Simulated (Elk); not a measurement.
Wanted: the native input for an Elk 11.2.3 (patched build) run.

| Property | Result |
| --- | --- |
| Task | band structure |
| Functional | PBE |
| Potentials or basis | APW+lo |
| rgkmax | 8 |
| k mesh | 12 × 12 × 12 |
| Occupations | fermi-dirac, width 0.05 eV |
| Spin | no spin polarisation |
| Band path | G-H-N-G-P-H |
| tasks | [0, 21] |
| Muffin-tin radii | W 2.43 bohr |
| gmaxvr | 14 |
| lmaxapw | 9 |
| lmaxo | 8 |
| nrmtscf | 1.5 |
| nempty | 8 |
| epspot | 1e-06 |
| epsengy | 1e-05 |
| maxscl | 120 |
| tforce | yes |

The system is W.

```
W
1.0
    -1.58234    1.58234    1.58234
     1.58234   -1.58234    1.58234
     1.58234    1.58234   -1.58234
W
1
Cartesian
  0.0000 0.0000 0.0000
```

One way to write it, as run:

elk.in

```
tasks
  0
  21

xctype
  20

rgkmax
  8.0

gmaxvr
  14.0

lmaxapw
  9

lmaxo
  8

nrmtscf
  1.5

nempty
  8

epspot
  1e-06

epsengy
  1e-05

maxscl
  120

stype
  3

swidth
  0.001837466

tforce
  .true.

plot1d
  6 80
  0.0 0.0 0.0
  0.5 -0.5 0.5
  0.0 0.0 0.5
  0.0 0.0 0.0
  0.25 0.25 0.25
  0.5 -0.5 0.5

sppath
  './'

avec
  -2.99019868467 2.99019868467 2.99019868467
  2.99019868467 -2.99019868467 2.99019868467
  2.99019868467 2.99019868467 -2.99019868467

atoms
  1
  'W.in'
  1
  0.0000000000 0.0000000000 0.0000000000   0.000 0.000 0.000

ngridk
  12 12 12
```

W.in

```
 'W'                                        : spsymb
 'tungsten'                                 : spname
  -74.0000                                  : spzn
   335119.8193                              : spmass
  0.232495E-06    2.4300    42.8814    700    : rminsp, rmt, rmaxsp, nrmt
  22                                        : nstsp
   1   0   1   2.00000  T                   : nsp, lsp, ksp, occsp, spcore
   2   0   1   2.00000  T
   2   1   1   2.00000  T
   2   1   2   4.00000  T
   3   0   1   2.00000  T
   3   1   1   2.00000  T
   3   1   2   4.00000  T
   3   2   2   4.00000  T
   3   2   3   6.00000  T
   4   0   1   2.00000  T
   4   1   1   2.00000  T
   4   1   2   4.00000  T
   4   2   2   4.00000  T
   4   2   3   6.00000  T
   4   3   3   6.00000  F
   4   3   4   8.00000  F
   5   0   1   2.00000  F
   5   1   1   2.00000  F
   5   1   2   4.00000  F
   5   2   2   3.00000  F
   5   2   3   1.00000  F
   6   0   1   2.00000  F
   1                                        : apword
    0.1500   0  F                           : apwe0, apwdm, apwve
   0                                        : nlx
   8                                        : nlorb
   0   2                                    : lorbl, lorbord
    0.1500   0  F                           : lorbe0, lorbdm, lorbve
    0.1500   1  F
   1   2                                    : lorbl, lorbord
    0.1500   0  F                           : lorbe0, lorbdm, lorbve
    0.1500   1  F
   2   2                                    : lorbl, lorbord
    0.1500   0  F                           : lorbe0, lorbdm, lorbve
    0.1500   1  F
   3   2                                    : lorbl, lorbord
    0.1500   0  F                           : lorbe0, lorbdm, lorbve
    0.1500   1  F
   3   2                                    : lorbl, lorbord
    0.1500   0  F                           : lorbe0, lorbdm, lorbve
   -1.1774   0  T
   0   2                                    : lorbl, lorbord
    0.1500   0  F                           : lorbe0, lorbdm, lorbve
   -2.8962   0  T
   1   2                                    : lorbl, lorbord
    0.1500   0  F                           : lorbe0, lorbdm, lorbve
   -1.4828   0  T
   2   2                                    : lorbl, lorbord
    0.1500   0  F                           : lorbe0, lorbdm, lorbve
   -0.1560   0  T
```

Potentials or basis: APW+lo.

Launch:

```sh
$ OMP_NUM_THREADS=2 elk
```

Results of the run:

```
Band gap along the path              : none (metal or under the smearing width)
Density of states at the Fermi level : 0.62 states/eV per cell
```

Caveat: spin-orbit coupling is left out, which moves the levels of the heavy elements.

Run time: 12 s on 2 threads of Arm Neoverse V2, on a shared host, peak memory 0.09 GiB.
